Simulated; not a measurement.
Take a crystal in which Ta has been replaced by Au on all its sites, with the cell rescaled by a rough guess (in some cases also distorted within its space group) and nothing relaxed:

```cif
data_structure
_symmetry_space_group_name_H-M 'P 1'
_symmetry_Int_Tables_number 1
_cell_length_a 4.1493
_cell_length_b 4.1493
_cell_length_c 4.1493
_cell_angle_alpha 90.000
_cell_angle_beta 90.000
_cell_angle_gamma 90.000
_cell_volume 71.44
loop_
_atom_site_label
_atom_site_type_symbol
_atom_site_fract_x
_atom_site_fract_y
_atom_site_fract_z
_atom_site_occupancy
Ti1 Ti 0.00000 0.50000 0.50000 1
Ti2 Ti 0.50000 0.00000 0.50000 1
Ti3 Ti 0.50000 0.50000 0.00000 1
Au1 Au 0.00000 0.00000 0.00000 1
```

The calculation used DFT PBE, scalar-relativistic, plane waves, PAW.

Settings: cutoff 420 eV, Γ-centred mesh 10×10×10 on the computed 4-atom cell, Gaussian smearing of 0.10 eV; no spin polarisation.

(1) What pressure does the cell carry?

(2) Is it a metal on this mesh?

(3) What is its energy against the elements in their standard states?

Spin-orbit coupling is left out, which matters for the bands of heavy elements.

Answers

(1) The pressure is -6.6 GPa (positive in compression), so the cell would contract.

(2) Yes, a band crosses the Fermi level.

(3) -0.224 eV/atom at this unrelaxed geometry, with the elements in the same functional.

Cost: 3 timed runs behind this needed 4.1 to 5.6 s of wall time each, on 1 to 4 threads (processor not recorded). For example: PBE single point, 4.1 s on one thread. The program was a development build.
